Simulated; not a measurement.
Debugging a calculation of the elastic constants of Ti3Al, space group P-6m2 (the Python package of the program (0.2.0)).

`elastic.py`
```python
"""Stiffness tensor and moduli of Ti3Al."""

from dataclasses import replace

import dft as az
import numpy as np

OCCUPATIONS = "fermi_dirac"
N_EMPTY = -2
KGRID = (17, 17, 5)


def main() -> None:
    system = (
        az.Lattice.from_parameters(2.927542, 2.927542, 9.226362, alpha=90, beta=90, gamma=120)
        .space_group(187)
        .atom("Ti", [2 / 3, 1 / 3, 0.0])
        .atom("Ti", [1 / 3, 2 / 3, 0.750594])
        .atom("Al", [2 / 3, 1 / 3, 0.5])
    )

    base = system.calculation()
    base = base.functional(az.Functional.LDA)
    base = base.basis(16 * az.Ha)
    base = base.occupations(OCCUPATIONS, width=100 * az.meV)
    base = base.scf(extra_bands=N_EMPTY)
    base = base.kpoints(*KGRID)
    # relax, then strain
    rest = base.relax(cell=True, max_steps=30).run().lattice
    relaxed = az.Crystal(lattice=az.Lattice.of(rest.cell_ang))
    for site in rest.sites:
        relaxed = relaxed.atom(site.symbol, site.position_frac)
    base = replace(base, crystal=relaxed)
    print("relaxed volume {:.3f} A^3".format(abs(np.linalg.det(rest.cell_ang))))
    done = base.elastic("relaxed-ion", amplitude=0.005).run()
    elastic = done.elastic

    C = np.asarray(elastic.c_gpa)
    for i in range(6):
        for j in range(i, 6):
            if abs(C[i, j]) > 0.05:
                print(f"C{i + 1}{j + 1} = {C[i, j]:.1f} GPa")
    print("smallest eigenvalue of C:", round(elastic.stability.min_eigenvalue_gpa, 1), "GPa; stable:", elastic.stability.stable)
    # averaged moduli need a positive definite tensor
    if elastic.stability.min_eigenvalue_gpa > 0:
        m = elastic.moduli
        anisotropy = 5 * m.g_voigt_gpa / m.g_reuss_gpa + m.k_voigt_gpa / m.k_reuss_gpa - 6
        print(f"Voigt K {m.k_voigt_gpa:.1f} G {m.g_voigt_gpa:.1f}; Reuss K {m.k_reuss_gpa:.1f} G {m.g_reuss_gpa:.1f}; universal anisotropy index {anisotropy:.3f}")


if __name__ == "__main__":
    main()
```

```console
$ python elastic.py
Traceback (most recent call last):
  File "elastic.py", line 52, in <module>
    main()
    ~~~~^^
  File "elastic.py", line 29, in main
    rest = base.relax(cell=True, max_steps=30).run().lattice
           ~~~~~~~~~~~~~~~~~~~~~~~~~~~~~~~~~~~~~~~^^
  ...
dft.RefusalError: YAML parse error: error: line 22 column 18: invalid u64
  --> <input>:22:18
   |
20 |   xc: lda
21 | scf:
22 |   n_extra_bands: -2
   |                  ^ invalid u64
23 |   occupations:
24 |     method: fermi_dirac
   |
```
(Library frames cut from the traceback.)

Why does it end like this?

The fault: a negative count of extra bands. The change:

```diff
--- before
+++ after
@@ -8,3 +8,2 @@
 OCCUPATIONS = "fermi_dirac"
-N_EMPTY = -2
 KGRID = (17, 17, 5)
@@ -25,3 +24,2 @@
     base = base.occupations(OCCUPATIONS, width=100 * az.meV)
-    base = base.scf(extra_bands=N_EMPTY)
     base = base.kpoints(*KGRID)
```

With that change:

Output of `python elastic.py`:
```text
relaxed volume 64.166 A^3
C11 = 158.0 GPa
C12 = 114.0 GPa
C13 = 76.2 GPa
C22 = 158.0 GPa
C23 = 76.2 GPa
C33 = 242.7 GPa
C44 = 52.9 GPa
C55 = 52.9 GPa
C66 = 22.0 GPa
smallest eigenvalue of C: 22.0 GPa; stable: True
Voigt K 121.3 G 45.1; Reuss K 120.2 G 35.2; universal anisotropy index 1.405
```

Reading the output:
- No spin polarisation was allowed.
- A positive definite tensor excludes instabilities under uniform strain alone; phonons elsewhere in the zone can still be imaginary.
- This cell is a computed structure, which may not be the phase found in nature.
- Shear constants of a metal converge slowly with the k-point mesh and can be wrong in sign on a coarse one; the constants belong to the cell that was strained.
- Wall time of the script: 28 min on 1 thread of Intel(R) Xeon(R) Platinum 8488C (Sapphire Rapids) (shared host), peak memory 0.88 GiB.

(A comment or docstring line of the script was reworded after the run, the code is as it ran.)
